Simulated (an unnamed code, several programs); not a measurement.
ZnGaAsSe (R3m) from a database structure, relaxed with PBE in the unnamed code (plane waves, PAW): space group R3m (No. 160), trigonal; conventional cell a = 4.056 Å, c = 19.945 Å, 23.68 Å³ an atom. Around Zn lie 1 As at 2.46 Å and 3 Se at 2.51 Å; around Ga lie 3 As at 2.47 Å and 1 Se at 2.51 Å; around As lie 1 Zn at 2.46 Å and 3 Ga at 2.47 Å; around Se lie 3 Zn at 2.51 Å and 1 Ga at 2.51 Å. The cell was then scaled with its shape and fractional coordinates held, which makes it stiffer than a relaxed compression. Calculated for a static, non-magnetic cell.

| V (Å³/atom) | E (meV/atom) |
| --- | --- |
| 22.262 | 17.42 |
| 22.973 | 4.11 |
| 23.683 | 0.00 |
| 25.104 | 13.88 |

Task: Pass a cubic E = c₀ + c₁u + c₂u² + c₃u³, with u = V − 23.506 Å³, through these points.

Result: c₀ = 0.24, c₁ = -2.770, c₂ = 8.087, c₃ = -0.6334 (meV and Å³).

Task: Where is the minimum, and what bulk modulus follows?

Result: dE/du = 0 at u = +0.175, so V₀ = 23.68 Å³. B = V₀ d²E/dV² = 23.68 × (2c₂ + 6c₃u) = 23.68 × 15.509 = 367 meV/Å³, and 1 meV/Å³ is 0.16022 GPa: 59 GPa. A third-order Birch-Murnaghan fit to all five points gives 23.68 Å³ and 58 GPa.

Task: Predict the energy and the pressure at the withheld volume, 24.394 Å³.

Result: With u = +0.888: E ≈ 3.71 meV and P = −dE/dV ≈ -1.62 GPa. The run gives 3.67 meV and, from its stress, -1.61 GPa.

Cost: 5 of the runs behind this (PBE single point; inputs of 4 atoms) needed 5.6 to 6.2 s of wall time each (median 6 s), on 2 threads of Arm Neoverse V1. Launch command: `dft run input.yaml --threads 2 --pin off --max-ram 2764MiB --backend cpu --events-out ev --progress --plain --runs-dir out`. The hosts were shared with other jobs. The unnamed code was a development build.
